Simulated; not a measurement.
Runs of the program on CrB4. The structure is orthorhombic, space group Immm (No. 71). The conventional cell has a = 2.872 Å, b = 4.748 Å, c = 5.486 Å, α = 90.00°, β = 90.00°, γ = 90.00°. Around Cr (site symmetry mmm) lie 12 B at 2.10 to 2.22 Å. Around B (site symmetry m) lie 4 B at 1.71 to 1.85 Å.

| task | level | U | k mesh | cutoff (eV) | hubbard projectors | double counting | gap on the mesh (eV) | pressure (GPa) | moment (μB) | V0 of scaled cells (Å³/atom) | B0 (GPa) | largest force (eV/Å) |
| --- | --- | --- | --- | --- | --- | --- | --- | --- | --- | --- | --- | --- |
| density of states | r2SCAN+U | Cr d U = 4 eV | 8 × 8 × 8 | 500 | ortho-atomic (the default) | fll (the default) | none | 12.2 | 1.65 | - | - | 0.79 |
| density of states | r2SCAN+U | Cr d U = 5 eV | 8 × 8 × 8 | 500 | ortho-atomic (the default) | fll (the default) | none | 15.8 | 1.80 | - | - | 0.89 |
| density of states | r2SCAN+U | Cr d U = 6 eV | 8 × 8 × 8 | 500 | ortho-atomic (the default) | fll (the default) | none | 21.6 | 2.09 | - | - | 1.07 |
| equation of state | LDA | - | 11 × 11 × 11 | 420 | - | - | - | - | - | (b) | 310 | - |
| density of states | r2SCAN+U | Cr d U = 3 eV | 8 × 8 × 8 | 500 | ortho-atomic (the default) | fll (the default) | none | 9.1 | 1.51 | - | - | 0.73 |
| equation of state | PBEsol | - | 11 × 11 × 11 | 420 | - | - | - | - | - | 7.29 | (a) | - |

Alike in all rows: potentials or basis built-in PAW; spin collinear, ferromagnetic start; cell as given; smearing fermi-dirac 0.05 eV.

Estimate the missing entries.

(a) 297; (b) 7.13.

Caveats: the PAW data sets come from PBE, with cores solved anew for the run's functional, which leaves a small shift of forces and pressure; the magnetic or orbital state may not be the lowest (some runs); a cell with one magnetic atom can't hold antiferromagnetic order, which such compounds often take (some runs); the U is typed as a test and isn't derived for this compound (some runs); the density of states is complete only up to the lowest level of the last band computed (some runs); the cell was scaled at fixed shape and fractional positions, which overstates the stiffness of a crystal with free parameters, most of all of layers and chains (some runs); forces of over 1 eV/Å show positions far from the minimum, so gaps and moduli don't describe the material at rest (some runs).

A k mesh can miss the band edges.

A gap of «none» marks a metal or a gap under the smearing width.

Not every run made on this cell is shown here.

Run times: 6 timed runs behind this (inputs of 5 atoms) needed 34 s to 2.3 min of wall time each (median 55 s), on 1 to 2 threads of Arm Neoverse V2 or Intel Xeon at 2.3 GHz. Of these: PBEsol equation of state, 2.2 min on one thread; LDA equation of state, 2.3 min on one thread. This isn't a like-for-like benchmark. The hosts were shared, so the times are rough. The program was a development build.
